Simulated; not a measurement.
# Ga2AsP: an axial (c/a) deformation path

The task here is to estimate one member of a computed series from the others.

Program: an electronic-structure code. Level of theory: DFT r2SCAN, scalar-relativistic, plane waves, PAW. These are calculated values, not measurements.

## Starting point

The structure is trigonal, space group R3m (No. 160). Conventional cell: a = 3.930 Å, b = 3.930 Å, c = 19.252 Å, α = 90.00°, β = 90.00°, γ = 120.00°. Ga (site symmetry 3m) has 3 P at 2.39 Å and 1 As at 2.45 Å as nearest neighbours. Ga (site symmetry 3m) is surrounded by 1 P at 2.36 Å and 3 As at 2.42 Å. P (site symmetry 3m) is surrounded by 4 Ga at 2.36 to 2.39 Å. As (site symmetry 3m) has 4 Ga at 2.42 to 2.45 Å as nearest neighbours.

Structure file:

```xyz
4
Lattice="1.9651 1.1346 6.4173 -1.9651 1.1346 6.4173 0.0000 -2.2691 6.4173" Properties=species:S:1:pos:R:3 pbc="T T T"
Ga    0.0000    0.0000   19.2047
Ga    0.0000    0.0000    9.6739
P     0.0000    0.0000   12.0328
As    0.0000    0.0000    2.4052
```

It goes back to an entry of the Materials Project, which need not be the stable form.

The cell is taken as given, not relaxed at this level.

Set-up of the first run:

At fixed volume and fractional coordinates, lengths along (0.000, 0.000, 1.000) are scaled against those across it; ρ is that ratio over its starting value.

input.yaml reads:

```yaml
crystal:
  lattice:
    - [2.0745015624, 1.1977140354, 5.7583215899]
    - [-2.0745015624, 1.1977140354, 5.7583215899]
    - [0.0, -2.3954280709, 5.7583215899]
  atoms:
    - { symbol: Ga, position: [0.9975557, 0.9975557, 0.9975557] }
    - { symbol: Ga, position: [0.50249104, 0.50249104, 0.50249104] }
    - { symbol: P, position: [0.62501978, 0.62501978, 0.62501978] }
    - { symbol: As, position: [0.12493347, 0.12493347, 0.12493347] }
basis:
  ecutwfc: 500
kpoints:
  mp_grid: { grid: [12, 12, 12] }
hamiltonian:
  xc: r2scan
scf:
  occupations: { method: gaussian, width: 0.05 }
output:
  forces: true
  stress: true
  eigenvalues: true
```

Launch:

```sh
$ dft run input.yaml --threads 1 --pin off --max-ram 2560MiB --backend cpu --events-out ev --progress --plain --runs-dir out
```

Steps of the session up to this table: At ρ = 0.850; At ρ = 1.200; At ρ = 0.920; ρ = 1.100; At ρ = 0.960; Point ρ = 1.050.

One of the session's tables, all rows but one given; the rest of the session is left out.

```
    ρ  ΔE (meV/atom)  pressure (GPa)  gap on the mesh (eV)
0.850          235.6             4.0                  0.48
0.920           58.2             1.0                  0.92
0.960              ?               ?                     ?
1.000            0.0             0.0                  1.46
1.050           17.2             0.3                  1.30
1.100           63.7             1.1                  0.97
1.200          218.1             3.9                  0.00
```

Q: Estimate the row for ρ = 0.960 from the others.

Worked estimate for «ΔE (meV/atom)». A straight line through the neighbours (0.920, 58.2) and (1.000, 0.0) gives 58.2 + (0.0 − 58.2) × (0.960 − 0.920) / (1.000 − 0.920) = 29.1; a parabola fitted to 4 rows on both sides gives 11.7.

The run gave: ΔE (meV/atom): 13.6; pressure (GPa): 0.3; gap on the mesh (eV): 1.24. In «ΔE (meV/atom)» the line misses by +15.5 and the parabola by -1.9.

Where the gap reads zero, the mesh chosen for the insulator is on the coarse side.

Cost: 6 of the runs behind this (r2SCAN single point; inputs of 4 atoms) took 39 to 52 s of wall time each (median 42 s), on one thread of Intel Xeon 6975P-C (Granite Rapids). The hosts were shared with other jobs. The program was a development build.
